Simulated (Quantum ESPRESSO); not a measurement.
## Mo2C: band structure with PBEsol

Mo2C:

```
Mo C
1.0
     3.05605    0.00000    0.00000
    -1.52802    2.64662    0.00000
     0.00000    0.00000    4.63896
Mo C
2 1
Cartesian
  1.5280 0.8822 3.4803
  0.0000 1.7644 1.1587
  0.0000 0.0000 2.3195
```

The cell comes from a database or a generator and needn't be the stable form of this composition.

```yaml
Program: Quantum ESPRESSO 7.5
Task: band structure
Functional: PBEsol
Potentials_or_basis: GBRV 1.5 PBEsol
Cutoff: 612 eV
Density_cutoff: 4898 eV
k_mesh: 10 × 10 × 6
Occupations: fermi-dirac, width 0.05 eV
Spin: no spin polarisation
Mixing_beta: 0.5
Most_SCF_iterations: 120
SCF_threshold: 6e-10 Ry
```

* Pressure: -6.6 GPa
* Largest force: 0.136 eV/Å
* Band gap on the k mesh: none (metal or under the smearing width)

Forces in eV/Å, atoms in the order of the input:
```
Mo   0.000  0.000 -0.136
Mo   0.000  0.000  0.136
C    0.000  0.000  0.000
```

Stress tensor (GPa, compression positive):
```
-7.31  0.00  0.00
 0.00 -7.31  0.00
 0.00  0.00 -5.27
```

Levels at the corners of the path, in eV from the Fermi level:
| point | band 12 | band 13 | band 14 | band 15 | band 16 | band 17 | band 18 | band 19 | band 20 | band 21 |
| --- | --- | --- | --- | --- | --- | --- | --- | --- | --- | --- |
| Γ | -5.00 | -2.46 | -1.27 | -1.23 | -1.23 | -1.04 | -1.04 | 0.57 | 0.57 | 2.05 |
| M | -5.04 | -4.81 | -2.65 | -1.24 | 1.17 | 2.00 | 2.52 | 2.59 | 2.86 | 3.20 |
| K | -4.65 | -3.70 | -3.00 | -3.00 | 1.52 | 1.52 | 1.87 | 1.96 | 1.96 | 3.54 |
| Γ | -5.00 | -2.46 | -1.27 | -1.23 | -1.23 | -1.04 | -1.04 | 0.57 | 0.57 | 2.05 |
| A | -5.30 | -2.63 | -2.07 | -2.07 | -2.00 | 0.75 | 0.75 | 1.34 | 1.34 | 3.68 |
| L | -4.77 | -3.63 | -1.82 | -1.45 | -0.38 | 0.70 | 1.54 | 2.06 | 2.62 | 2.65 |
| H | -5.02 | -2.54 | -2.13 | -2.13 | -0.51 | 0.47 | 0.47 | 3.23 | 3.23 | 5.22 |
| A | -5.30 | -2.63 | -2.07 | -2.07 | -2.00 | 0.75 | 0.75 | 1.34 | 1.34 | 3.68 |
| L | -4.77 | -3.63 | -1.82 | -1.45 | -0.38 | 0.70 | 1.54 | 2.06 | 2.62 | 2.65 |
| M | -5.04 | -4.81 | -2.65 | -1.24 | 1.17 | 2.00 | 2.52 | 2.59 | 2.86 | 3.20 |
| K | -4.65 | -3.70 | -3.00 | -3.00 | 1.52 | 1.52 | 1.87 | 1.96 | 1.96 | 3.54 |
| H | -5.02 | -2.54 | -2.13 | -2.13 | -0.51 | 0.47 | 0.47 | 3.23 | 3.23 | 5.22 |

Run time: 18 s on 2 MPI ranks on Intel(R) Xeon(R) 6975P-C (Granite Rapids) (shared host), peak memory 0.24 GiB a rank.
